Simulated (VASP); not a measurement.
# MgTe (P6_3mc) in VASP: notebook, part 2 of 2

VASP 6.6.1. The steps go on from the part before.

### 4 Relaxation of cell and atoms, BLYP+D3

File INCAR:

```
PREC     = Accurate       # precision mode
ENCUT    = 600            # plane-wave cutoff, eV
EDIFF    = 1E-7           # SCF threshold, eV
ISMEAR   = -1             # smearing method
SIGMA    = 0.05           # smearing width, eV
LREAL    = F              # projectors in reciprocal space
LASPH    = T              # aspherical terms in the spheres
NELM     = 100            # most SCF steps
ALGO     = Normal         # electronic algorithm
ISIF     = 3              # what is computed and relaxed
LWAVE    = F              # write WAVECAR
LCHARG   = F              # write CHGCAR
GGA      = B5             # functional
ALDAX    = 1.0          
AGGAX    = 1.0          
AGGAC    = 1.0          
ALDAC    = 0.0          
IVDW     = 11             # dispersion correction
VDW_S6   = 1.0          
VDW_S8   = 1.682        
VDW_SR   = 1.094        
VDW_SR8  = 1.0          
IBRION   = 2              # ionic algorithm
NSW      = 60             # ionic steps
EDIFFG   = -0.02          # ionic threshold
```

File KPOINTS:

```
regular mesh
0
Gamma
  7 7 4
```

File POSCAR:

```
MgTe
1.0
    4.5200000000      0.0000000000      0.0000000000
   -2.2600000000      3.9144348251      0.0000000000
    0.0000000000      0.0000000000      7.3300000000
Te Mg
2 2
Direct
    0.6666666667      0.3333333333      0.8850000000
    0.3333333333      0.6666666667      0.3850000000
    0.6666666667      0.3333333333      0.5000000000
    0.3333333333      0.6666666667      0.0000000000
```

Potentials or basis: VASP PAW PBE potentials, release 64 (Te, Mg).

Run with:

```console
$ cat potpaw_PBE.64/Te/POTCAR potpaw_PBE.64/Mg/POTCAR > POTCAR
$ mpirun -np 1 vasp_std > vasp.out
```

OUTCAR:

```text
PREC = Accurate
   ENCUT = 600
   EDIFF = 1E-7
   ISMEAR = -1
   LREAL = F
   LASPH = T
   NELM = 100
   ISIF = 3
   GGA = B5
   IVDW = 11
   IBRION = 2
   NSW = 60
   EDIFFG = -0.02
 IVDW          = 11

 ion  position               nearest neighbor table
   1  0.667  0.333  0.885-   4 2.74   4 2.74   4 2.74   3 2.82
   2  0.333  0.667  0.385-   3 2.74   3 2.74   3 2.74   4 2.82
   3  0.667  0.333  0.500-   2 2.74   2 2.74   2 2.74   1 2.82
   4  0.333  0.667  0.000-   1 2.74   1 2.74   1 2.74   2 2.82

  LATTYP: Found a hexagonal cell.
 ALAT       =     4.5200000000
 C/A-ratio  =     1.6216814159

  Lattice vectors:

 A1 = (   4.5200000000,   0.0000000000,   0.0000000000)
 A2 = (  -2.2600000000,   3.9144348251,   0.0000000000)
 A3 = (   0.0000000000,   0.0000000000,   7.3300000000)

Analysis of symmetry for initial positions (statically):
=====================================================================
 Subroutine PRICEL returns:
 Original cell was already a primitive cell.

 Routine SETGRP: Setting up the symmetry group for a
 hexagonal supercell.

 Subroutine GETGRP returns: Found 12 space group operations
 (whereof  6 operations were pure point group operations)
 out of a pool of 24 trial point group operations.

[... 145 lines left out ...]
   LHFCALC =     F    Hartree Fock is set to
   AEXX    =    0.0000 exact exchange contribution
   IVDW    =    11    specifies the selected vdW correction
   LEPSILON=     F    determine dielectric tensor
   LRPA    =     F    only Hartree local field effects (RPA)
 conjugate gradient relaxation of ions
 non-spin polarized calculation
  energy-cutoff  :      600.00
  volume of cell :      129.69
 maximum number of plane-waves:      4363
   NGX = 19   NGY = 19   NGZ = 29

--------------------------------------- Ionic step        1  -------------------------------------------

 number of electron      16.0000000 magnetization

 Free energy of the ion-electron system (eV)
  ---------------------------------------------------
  ext. energy  EPLUGINS =         0.00000000
  ---------------------------------------------------
  free energy    TOTEN  =       -10.83482385 eV

  energy without entropy =      -10.83482385  energy(sigma->0) =      -10.83482385

------------------------ aborting loop because EDIFF is reached ----------------------------------------

 Edisp (eV)   -1.84174

 E8    (eV) :    -1.3033
[... 285 lines left out ...]
--------------------------------------- Ionic step        8  -------------------------------------------

 number of electron      16.0000002 magnetization

 Free energy of the ion-electron system (eV)
  ---------------------------------------------------
  ext. energy  EPLUGINS =         0.00000000
  ---------------------------------------------------
  free energy    TOTEN  =       -10.90460055 eV

  energy without entropy =      -10.90460055  energy(sigma->0) =      -10.90460055

 E-fermi :   3.4701     XC(G=0):  -7.3777

 val. band max:        2.4434637908   @ k =   0.0000   0.0000   0.0000
 cond. band min:       5.1128785136   @ k =   0.0000   0.0000   0.0000
 fundamental gap:      2.6694147228
 Fermi energy:         3.4701428132

 k-point     1 :       0.0000    0.0000    0.0000
  band No.  band energies     occupation
      1      -7.8255      2.00000
      2      -7.2083      2.00000
      3      -0.8099      2.00000
      4       1.9545      2.00000
      5       1.9545      2.00000
      6       2.4380      2.00000
      7       2.4380      2.00000
      8       2.4435      2.00000
      9       5.1129      0.00000
     10       5.5519      0.00000
     11       7.8265      0.00000
     12       7.8265      0.00000
[... 378 lines left out ...]
  FREE ENERGIE OF THE ION-ELECTRON SYSTEM (eV)
  ---------------------------------------------------
  free  energy   TOTEN  =       -12.6970319081 eV

  energy  without entropy=      -12.6970319080  energy(sigma->0) =      -12.69703191

 reached required accuracy - stopping structural energy minimisation
```

OSZICAR:

```text
N       E                     dE             d eps       ncg     rms          rms(c)
DAV:   1     0.660063277152E+02    0.66006E+02   -0.58041E+03   576   0.114E+03
DAV:   2    -0.619203451975E+01   -0.72198E+02   -0.67815E+02   832   0.145E+02
DAV:   3    -0.111863348232E+02   -0.49943E+01   -0.49716E+01   740   0.428E+01
[... 70 lines left out ...]
DAV:   2    -0.109047131207E+02    0.19134E-03   -0.41113E-04   688   0.142E-01    0.383E-02
DAV:   3    -0.109045995692E+02    0.11355E-03   -0.25118E-04   692   0.915E-02    0.110E-02
DAV:   4    -0.109046007294E+02   -0.11602E-05   -0.21622E-05   636   0.286E-02    0.903E-03
DAV:   5    -0.109046005790E+02    0.15037E-06   -0.52079E-07   692   0.544E-03    0.662E-03
DAV:   6    -0.109046005544E+02    0.24622E-07   -0.76543E-07   600   0.623E-03
   8 F= -.12697032E+02 E0= -.12697032E+02  d E =-.189422E-02
```

Wall time 5.3 min (1 thread of AMD EPYC 9R45 (Zen 5), shared host); peak memory 0.28 GiB.

Results:

```
Free energy                            : -12.6970 eV
Relaxed volume                         : 33.06 Å³/atom
Relaxed cell                           : a = 4.544 Å, b = 4.544 Å, c = 7.396 Å, α = 90.00°, β = 90.00°, γ = 120.00°
Space group after relaxing (to 0.05 Å) : P6_3mc (No. 186)
Energy gained by relaxing              : 5.1 meV/atom
Ionic steps                            : 8
Pressure after relaxing                : 0.0 GPa
Largest force after relaxing           : 0.005 eV/Å
Band gap on the k mesh                 : 2.67 eV, direct
Dispersion energy per atom             : -0.448 eV
```

Forces in eV/Å, atoms in the order of the input:
```
Te   0.000  0.000  0.005
Te   0.000  0.000  0.005
Mg   0.000  0.000 -0.005
Mg   0.000  0.000 -0.005
```

Step by step:
| step | energy change (eV) | largest force (eV/Å) | pressure (GPa) | volume (Å³) |
| --- | --- | --- | --- | --- |
| 1 | 0.0000 | 0.2287 | 0.87 | 129.69 |
| 2 | -0.0165 | 0.0596 | -0.19 | 133.03 |
| 3 | -0.0166 | 0.0736 | -0.11 | 132.74 |
| 4 | -0.0178 | 0.0484 | -0.02 | 132.44 |
| 5 | -0.0186 | 0.0003 | 0.14 | 131.90 |
| 6 | -0.0193 | 0.0011 | 0.11 | 131.98 |
| 7 | -0.0204 | 0.0038 | 0.05 | 132.17 |
| 8 | -0.0205 | 0.0053 | 0.03 | 132.25 |

Final structure:
```xyz
4
Lattice="4.5440 0.0000 0.0000 -2.2720 3.9353 0.0000 0.0000 0.0000 7.3957" Properties=species:S:1:pos:R:3 pbc="T T T"
Te    2.2720    1.3118    6.5130
Te    0.0000    2.6235    2.8152
Mg    2.2720    1.3118    3.7301
Mg    0.0000    2.6235    0.0322
```

Caveat: the PAW data sets were made with another functional, which shifts forces and pressure a little; spin-orbit coupling is left out, which moves the levels of the heavy elements.

### 5 Overview

```tsv
task	level	cell	cutoff (eV)	smearing	gap on the mesh (eV)	pressure (GPa)	largest force (eV/Å)
atomic charges	PBEsol	as given	520	gaussian 0.02 eV	2.44	1.2	0.23
electron localisation function	PBEsol	as given	520	gaussian 0.02 eV	2.44	1.2	0.23
relaxation of cell and atoms	BLYP+D3	relaxed	600	fermi-dirac 0.05 eV	2.67	0.0	0.01
```

Alike in all rows: potentials or basis VASP PAW PBE potentials, release 64 (Te, Mg); no spin polarisation; k mesh 7 × 7 × 4.

Caveats: the PAW data sets were made with another functional, which shifts forces and pressure a little; spin-orbit coupling is left out, which moves the levels of the heavy elements.

Total energies depend on the potentials used, so only differences within one code and one set of settings carry meaning.
